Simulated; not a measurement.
Straining SnP

All numbers below come from an electronic-structure code, DFT PBE, scalar-relativistic, plane waves, PAW. Settings: 420 eV cutoff, 10×10×8 k-mesh, Gaussian smearing of 0.10 eV, no spin polarisation.

The relaxed crystal:

```
Sn P
1.0
     2.79565    2.79565    0.00000
    -2.79565    2.79565    0.00000
     0.00000    0.00000    5.59129
Sn P
2 2
Direct
  0.50000 0.50000 0.00000
  0.00000 0.00000 0.50000
  0.00000 0.00000 0.00000
  0.50000 0.50000 0.50000
```

Deformation: c alone is stretched, the rest of the cell is held and the atoms relax, all within the symmetry that the strain leaves. Energies are extrapolated to zero smearing. On this cell's mesh the reference holds a stress of up to 0.17 GPa.

```
strain (%)  ΔE (meV/atom) a (Å) b (Å) c (Å)
      -3.0           13.0  3.954  3.954  5.424
      -2.0            5.7  3.954  3.954  5.479
      -1.0            1.5  3.954  3.954  5.535
      +0.0            0.0  3.954  3.954  5.591
      +1.0            0.9  3.954  3.954  5.647
      +2.0            3.8  3.954  3.954  5.703
      +3.0            8.6  3.954  3.954  5.759
```

Task: What stiffness (1/V) d²E/dε² at zero strain does a cubic fit over all points give?

Result: A cubic fit gives (1/V) d²E/dε² = 176 GPa at zero strain (the elastic constant along c at held a and b).

Run times: 7 of the runs behind this (PBE single point; inputs of 4 atoms) needed 9.5 to 15 s of wall time each (median 9.8 s), on one thread (processor not recorded). The program was a development build.
